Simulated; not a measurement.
GeSe:

```
Se Ge
1.0
     0.00000    2.80845    2.80845
     2.80845    0.00000    2.80845
     2.80845    2.80845    0.00000
Se Ge
1 1
Direct
  0.50000 0.50000 0.50000
  0.00000 0.00000 0.00000
```

Measurements of this composition are mostly on another form, of space group No. 62.

```yaml
Program: an electronic-structure code
Task: relaxation of cell and atoms
Functional: LDA
Potentials_or_basis: all-electron LAPW, scalar-relativistic
Basis_error_allowed: 0.001 eV/atom
k_mesh: 8 × 8 × 8
Occupations: fermi-dirac, width 0.05 eV
Spin: no spin polarisation
```

At the start: volume 22.15 Å³/atom.

Problem. Where does the relaxation end?

Solution. Over 5 steps the energy falls by 12.9 meV/atom and the volume is 21.00 Å³/atom (-5.2 %); space group Fm-3m (No. 225, to 0.05 Å).

Step by step:
```csv
step,energy change (eV),largest force (eV/Å),volume (Å³)
1,0.0000,0.0000,44.30
2,-0.0133,0.0000,40.50
3,-0.0257,0.0000,42.12
4,-0.0258,0.0000,41.99
5,-0.0258,0.0000,41.99
```

Final structure:
```yaml
crystal:
  lattice:
    - [0.00000, 2.75878, 2.75878]
    - [2.75878, 0.00000, 2.75878]
    - [2.75878, 2.75878, 0.00000]
  atoms:
    - { symbol: Se, position: [0.50000, 0.50000, 0.50000] }
    - { symbol: Ge, position: [0.00000, 0.00000, 0.00000] }
```

The LDA cell relaxation behind this (2 atoms in its input) needed 25 s of wall time on one thread of Arm Neoverse V1, with a peak memory of 0.29 GiB. Launch command: `dft run input.yaml --threads 1 --pin off --max-ram 3072MiB --backend cpu --events-out ev --progress --plain --runs-dir out`. The host was shared, so the time is rough. The program was a development build.
